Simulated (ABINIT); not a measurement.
# TaN (Fm-3m) in ABINIT: notebook

Runs on TaN. Level: PBE. Tasks: relaxation of cell and atoms.

Program: ABINIT 10.8.3 (patched build). These are calculated values, not measurements. Logs are shortened: lines on timing, memory, paths and dates and some standing lists are left out, and cuts for length are marked. The log counts tension as positive stress, the text compression.

## (1) The structure

It takes space group Fm-3m (No. 225, cubic). Conventional cell: a = 4.423 Å, b = 4.423 Å, c = 4.423 Å, α = 90.00°, β = 90.00°, γ = 90.00°. Ta (site symmetry m-3m) is surrounded by 6 N at 2.21 Å. N (site symmetry m-3m) has 6 Ta at 2.21 Å as nearest neighbours.

The cell comes from a database or a generator and needn't be the stable form of this composition.

## (2) Relaxation of cell and atoms, PBE, target pressure 10 GPa, at which the enthalpy is minimised

File run.abi:

```
# Pseudopotentials
pp_dirpath "./"
pseudos "Ta.GGA_PBE-JTH.xml, N.GGA_PBE-JTH.xml"

# Structure
acell 5.9097083415 5.9097083415 5.9097083415
rprim
     0.0000000000     0.7071067812     0.7071067812
     0.7071067812     0.0000000000     0.7071067812
     0.7071067812     0.7071067812     0.0000000000
ntypat 2
znucl 73 7
natom 2
typat 1 2
xred
     0.5000000000     0.5000000000     0.5000000000
     0.0000000000     0.0000000000     0.0000000000
chkprim 0
chksymtnons 0
tolsym 1.0e-6

# Plane-wave basis
ecut 26.0
pawecutdg 48.0
pawxcdev 0

# k points
kptopt 1
ngkpt 10 10 10
nshiftk 1
shiftk 0.0 0.0 0.0

# Exchange and correlation
ixc 11

# Bands and occupations
nband 13
occopt 3
tsmear 0.00183747

# SCF cycle
nstep 100
tolvrs 1.0e-9

# Output
iomode 3
prtwf 0
prtden 0
prteig 0
prtebands 0
enunit 1

# Relaxation
ionmov 2
ntime 60
tolmxf 0.0005
optcell 2
dilatmx 1.08
ecutsm 0.5
strtarget 3*-3.398931e-04 3*0.0
```

Potentials or basis: JTH PAW PBE v2.0.

Launch:

```sh
$ abinit run.abi > log 2>&1
```

run.abo:

```text
.Version 10.8.3 of ABINIT
 Symmetries : space group Fm -3 m (#225); Bravais cF (face-center cubic)
================================================================================
 Values of the parameters that define the memory need of the present run
     intxc =       0    ionmov =       2      iscf =      17    lmnmax =      18
     lnmax =       6     mgfft =      30  mpssoang =       3    mqgrid =    3001
     natom =       2  nloc_mem =       2    nspden =       1   nspinor =       1
    nsppol =       1      nsym =      48    n1xccc =       1    ntypat =       2
    occopt =       3   xclevel =       2
       mpw =        1191          nfft =       27000          nkpt =          47
 PAW method is used; the additional fine FFT grid is defined by:
   mgfftf=        40    nfftf =     64000
================================================================================
================================================================================

--------------------------------------------------------------------------------
------------- Echo of variables that govern the present computation ------------
--------------------------------------------------------------------------------
 -outvars: echo values of preprocessed input variables --------
            acell      5.9097083415E+00  5.9097083415E+00  5.9097083415E+00 Bohr
              amu      1.80947900E+02  1.40067400E+01
          chkprim           0
      chksymtnons           0
          dilatmx      1.08000000E+00
             ecut      2.60000000E+01 Hartree
           ecutsm      5.00000000E-01 Hartree
           enunit           1
           ionmov           2
              ixc          11
         kptrlatt       10    0    0      0   10    0      0    0   10
          kptrlen      5.90970834E+01
            natom           2
            nband          13
            ngfft          30      30      30
          ngfftdg          40      40      40
             nkpt          47
            nstep         100
             nsym          48
            ntime          60
           ntypat           2
           occopt           3
          optcell           2
        pawecutdg      4.80000000E+01 Hartree
         pawxcdev           0
           prtden           0
        prtebands           0
           prteig           0
            prtwf           0
            rprim      0.0000000000E+00  7.0710678120E-01  7.0710678120E-01
                       7.0710678120E-01  0.0000000000E+00  7.0710678120E-01
                       7.0710678120E-01  7.0710678120E-01  0.0000000000E+00
          spgroup         225
        strtarget     -3.39893100E-04 -3.39893100E-04 -3.39893100E-04
                       0.00000000E+00  0.00000000E+00  0.00000000E+00
           tolmxf      5.00000000E-04
           tolsym      1.00000000E-06
           tolvrs      1.00000000E-09
           tsmear      1.83747000E-03 Hartree
            typat      1  2
           useylm           1
           xangst      2.2113229986E+00  2.2113229986E+00  2.2113229986E+00
[... 386 lines left out ...]
 rms dE/dt=  0.0000E+00; max dE/dt=  0.0000E+00; dE/dt below (all hartree)
    1       0.000000000000      0.000000000000      0.000000000000
    2       0.000000000000      0.000000000000      0.000000000000

 cartesian coordinates (angstrom) at end:
    1      2.18755200388690     2.18755200388690     2.18755200388690
    2      0.00000000000000     0.00000000000000     0.00000000000000

 cartesian forces (hartree/bohr) at end:
    1     -0.00000000000000    -0.00000000000000    -0.00000000000000
    2     -0.00000000000000    -0.00000000000000    -0.00000000000000
 frms,max,avg= 0.0000000E+00 0.0000000E+00   0.000E+00  0.000E+00  0.000E+00 h/b

 cartesian forces (eV/Angstrom) at end:
    1     -0.00000000000000    -0.00000000000000    -0.00000000000000
    2     -0.00000000000000    -0.00000000000000    -0.00000000000000
 frms,max,avg= 0.0000000E+00 0.0000000E+00   0.000E+00  0.000E+00  0.000E+00 e/A
 length scales=  5.846180921346  5.846180921346  5.846180921346 bohr
              =  3.093665712293  3.093665712293  3.093665712293 angstroms
 Fermi (or HOMO) energy (eV) =   6.40511   Average Vxc (eV)= -13.48554
 Eigenvalues (   eV  ) for nkpt=  47  k points:
 kpt#   1, nband= 13, wtk=  0.00100, kpt=  0.0000  0.0000  0.0000 (reduced coord)
 -63.17680  -29.38104  -29.38104  -29.38104  -12.59096    2.51145    2.51145    2.51145
   4.22676    4.22676    4.22676    6.44705    6.44705
 prteigrs : prtvol=0 or 1, do not print more k-points.

--- !EnergyTerms
iteration_state     : {dtset: 1, itime: 3, icycle: 1, }
comment             : Components of total free energy in Hartree
kinetic             :  1.21154576514907E+01
hartree             :  7.91214621415853E+00
xc                  : -1.09470864658370E+01
Ewald energy        : -6.23584846880144E+01
psp_core            :  1.01923399502844E+01
local_psp           : -1.08953645045073E+01
PAW spherical_terms : -1.50815361298246E+01
internal            : -6.90625279722499E+01
'-kT*entropy'       : -2.06756111610513E-04
total_energy        : -6.90627347283615E+01
total_energy_eV     : -1.87929274989717E+03
...

--- !EnergyTermsDC
iteration_state     : {dtset: 1, itime: 3, icycle: 1, }
comment             : '"Double-counting" decomposition of free energy'
band_energy         : -1.18084951004256E+01
Ewald energy        : -6.23584846880144E+01
psp_core            :  1.01923399502844E+01
xc_dc               : -1.15447972228286E+01
PAW spherical_terms :  6.45690813692782E+00
internal            : -6.90625289240564E+01
'-kT*entropy'       : -2.06756111610513E-04
total_energy_dc     : -6.90627356801680E+01
total_energy_dc_eV  : -1.87929277579715E+03
...

--- !EnergyTermsWithPAWCore
iteration_state     : {dtset: 1, itime: 3, icycle: 1, }
comment             : 'Components of total free energy, including PAW core contributions'
Total energy        : -1.56597392510345E+04
Total energy DC     : -1.56597392519863E+04
Total energy (eV)   : -4.26123213271249E+05
Total energy DC (eV): -4.26123213297149E+05
...

 Cartesian components of stress tensor (hartree/bohr^3)
  sigma(1 1)= -3.38708715E-04  sigma(3 2)=  0.00000000E+00
  sigma(2 2)= -3.38708715E-04  sigma(3 1)=  0.00000000E+00
  sigma(3 3)= -3.38708715E-04  sigma(2 1)=  0.00000000E+00

-Cartesian components of stress tensor (GPa)         [Pressure=  9.9652E+00 GPa]
- sigma(1 1)= -9.96515443E+00  sigma(3 2)=  0.00000000E+00
- sigma(2 2)= -9.96515443E+00  sigma(3 1)=  0.00000000E+00
- sigma(3 3)= -9.96515443E+00  sigma(2 1)=  0.00000000E+00

== END DATASET(S) ==============================================================
================================================================================

 -outvars: echo values of variables after computation  --------
            acell      5.8461809213E+00  5.8461809213E+00  5.8461809213E+00 Bohr
           etotal     -6.9062735680E+01
            fcart     -0.0000000000E+00 -0.0000000000E+00 -0.0000000000E+00
                      -0.0000000000E+00 -0.0000000000E+00 -0.0000000000E+00
            rprim      0.0000000000E+00  7.0710678119E-01  7.0710678119E-01
                       7.0710678119E-01  0.0000000000E+00  7.0710678119E-01
                       7.0710678119E-01  7.0710678119E-01  0.0000000000E+00
           strten     -3.3870871475E-04 -3.3870871475E-04 -3.3870871475E-04
                       0.0000000000E+00  0.0000000000E+00  0.0000000000E+00
           xangst      2.1875520039E+00  2.1875520039E+00  2.1875520039E+00
                       0.0000000000E+00  0.0000000000E+00  0.0000000000E+00
             xred      5.0000000000E-01  5.0000000000E-01  5.0000000000E-01
                       0.0000000000E+00  0.0000000000E+00  0.0000000000E+00
 Calculation completed.
```

Run time: 74 s. Hardware: 1 thread of Arm Neoverse V2, shared host; peak memory 0.13 GiB.

Results:

| Quantity | Value |
| --- | --- |
| Free energy | -1879.2928 eV |
| Relaxed volume | 10.47 Å³/atom |
| Relaxed cell | a = 3.094 Å, b = 3.094 Å, c = 3.094 Å, α = 60.00°, β = 60.00°, γ = 60.00° |
| Space group after relaxing (to 0.05 Å) | Fm-3m (No. 225) |
| Energy change on relaxing (the enthalpy is what falls) | +8.9 meV/atom |
| Ionic steps | 3 |
| Pressure after relaxing | 10.0 GPa |
| Band gap on the k mesh | none (metal or under the smearing width) |
| Valence electrons inside the program's atomic spheres | Ta 10.78; N 2.59 |

The path:
```tsv
step	energy change (eV)	largest force (eV/Å)	pressure (GPa)	volume (Å³)
1	0.0000	0.0000	-1.37	21.63
2	0.0212	0.0000	10.92	20.88
3	0.0178	0.0000	9.97	20.94
```

Final structure:
```xyz
2
Lattice="0.0000 2.1876 2.1876 2.1876 0.0000 2.1876 2.1876 2.1876 0.0000" Properties=species:S:1:pos:R:3 pbc="T T T"
Ta    2.1876    2.1876    2.1876
N     0.0000    0.0000    0.0000
```

The run has no spin-orbit coupling, so splittings on Ta are missing.

## (3) Relaxation of cell and atoms, PBE, target pressure 20 GPa, at which the enthalpy is minimised

run.abi, as its differences from that of step 2:

```diff
@@ -59,2 +59,2 @@
 ecutsm 0.5
-strtarget 3*-3.398931e-04 3*0.0
+strtarget 3*-6.797862e-04 3*0.0
```

Potentials or basis: JTH PAW PBE v2.0.

Launch:

```sh
$ abinit run.abi > log 2>&1
```

Run time: 91 s. Hardware: 1 thread of Arm Neoverse V2, shared host; peak memory 0.13 GiB.

It converged, with:

| Item | Value |
| --- | --- |
| Free energy | -1879.2443 eV |
| Relaxed volume | 10.21 Å³/atom |
| Relaxed cell | a = 3.068 Å, b = 3.068 Å, c = 3.068 Å, α = 60.00°, β = 60.00°, γ = 60.00° |
| Space group after relaxing (to 0.05 Å) | Fm-3m (No. 225) |
| Energy change on relaxing (the enthalpy is what falls) | +33.1 meV/atom |
| Ionic steps | 4 |
| Pressure after relaxing | 20.0 GPa |
| Band gap on the k mesh | none (metal or under the smearing width) |
| Valence electrons inside the program's atomic spheres | Ta 10.83; N 2.63 |

Step by step:
```tsv
step	energy change (eV)	largest force (eV/Å)	pressure (GPa)	volume (Å³)
1	0.0000	0.0000	-1.37	21.63
2	0.0892	0.0000	23.55	20.24
3	0.0646	0.0000	19.73	20.43
4	0.0662	0.0000	20.00	20.41
```

Final structure:
```
CELL_PARAMETERS angstrom
0.00000 2.16916 2.16916
2.16916 0.00000 2.16916
2.16916 2.16916 0.00000
ATOMIC_POSITIONS crystal
Ta 0.50000 0.50000 0.50000
N 0.00000 0.00000 0.00000
```

Levels at points of the mesh, in eV from the Fermi level:
```
           k point  band 5  band 6  band 7  band 8  band 9  band 10  band 11  band 12  band 13
(0.00, 0.00, 0.00)  -19.20   -3.97   -3.97   -3.97   -2.25    -2.25    -2.25     0.05     0.05
(0.50, 0.00, 0.00)  -15.96  -10.73   -7.90   -7.90    2.01     2.01     2.11     3.91     7.95
(0.50, 0.50, 0.00)  -17.95   -6.75   -5.78   -4.76   -4.76     2.23     3.76     3.76     4.96
```

Spin-orbit coupling is left out, which matters for the levels of Ta.

## (4) Relaxation of cell and atoms, PBE, target pressure 30 GPa, at which the enthalpy is minimised

run.abi, as its differences from that of step 3:

```diff
@@ -59,2 +59,2 @@
 ecutsm 0.5
-strtarget 3*-6.797862e-04 3*0.0
+strtarget 3*-1.019679e-03 3*0.0
```

Launch:

```sh
$ abinit run.abi > log 2>&1
```

Run time: 90 s. Hardware: 1 thread of Arm Neoverse V2, shared host; peak memory 0.13 GiB.

It converged, with:

```yaml
Free_energy: -1879.1729 eV
Relaxed_volume: 9.98 Å³/atom
Relaxed_cell: a = 3.044 Å, b = 3.044 Å, c = 3.044 Å, α = 60.00°, β = 60.00°, γ = 60.00°
Space_group_after_relaxing_to_0.05_Å: Fm-3m (No. 225)
Energy_change_on_relaxing_the_enthalpy_is_what_falls: +68.8 meV/atom
Ionic_steps: 4
Pressure_after_relaxing: 30.0 GPa
Band_gap_on_the_k_mesh: none (metal or under the smearing width)
Valence_electrons_inside_the_program's_atomic_spheres: Ta 10.92; N 2.63
```

The path:
| step | energy change (eV) | largest force (eV/Å) | pressure (GPa) | volume (Å³) |
| --- | --- | --- | --- | --- |
| 1 | 0.0000 | 0.0000 | -1.37 | 21.63 |
| 2 | 0.2088 | 0.0000 | 38.06 | 19.62 |
| 3 | 0.1314 | 0.0000 | 29.20 | 19.99 |
| 4 | 0.1377 | 0.0000 | 29.97 | 19.95 |

Final structure:
```cif
data_structure
_symmetry_space_group_name_H-M 'P 1'
_symmetry_Int_Tables_number 1
_cell_length_a 3.0444
_cell_length_b 3.0444
_cell_length_c 3.0444
_cell_angle_alpha 60.000
_cell_angle_beta 60.000
_cell_angle_gamma 60.000
_cell_volume 19.95
loop_
_atom_site_label
_atom_site_type_symbol
_atom_site_fract_x
_atom_site_fract_y
_atom_site_fract_z
_atom_site_occupancy
Ta1 Ta 0.50000 0.50000 0.50000 1
N1 N 0.00000 0.00000 0.00000 1
```

Levels at points of the mesh, in eV from the Fermi level:
```
           k point  band 7  band 8  band 9  band 10  band 11  band 12
(0.00, 0.00, 0.00)   -4.03   -4.03   -2.32    -2.32    -2.32     0.05
(0.50, 0.00, 0.00)   -8.07   -8.07    2.08     2.08     2.18     3.99
(0.50, 0.50, 0.00)   -5.95   -4.80   -4.80     2.31     3.89     3.89
```

The run has no spin-orbit coupling, so splittings on Ta are missing.

## (5) The runs side by side

| cell | gap on the mesh (eV) | pressure (GPa) |
| --- | --- | --- |
| relaxed to 10 GPa | none | 10.0 |
| relaxed to 20 GPa | none | 20.0 |
| relaxed to 30 GPa | none | 30.0 |

Alike in all rows: task relaxation of cell and atoms; level PBE; potentials or basis JTH PAW PBE v2.0; no spin polarisation; k mesh 10 × 10 × 10; cutoff (eV) 707; smearing fermi-dirac 0.05 eV.

Total energies depend on the potentials used, so only differences within one code and one set of settings carry meaning.
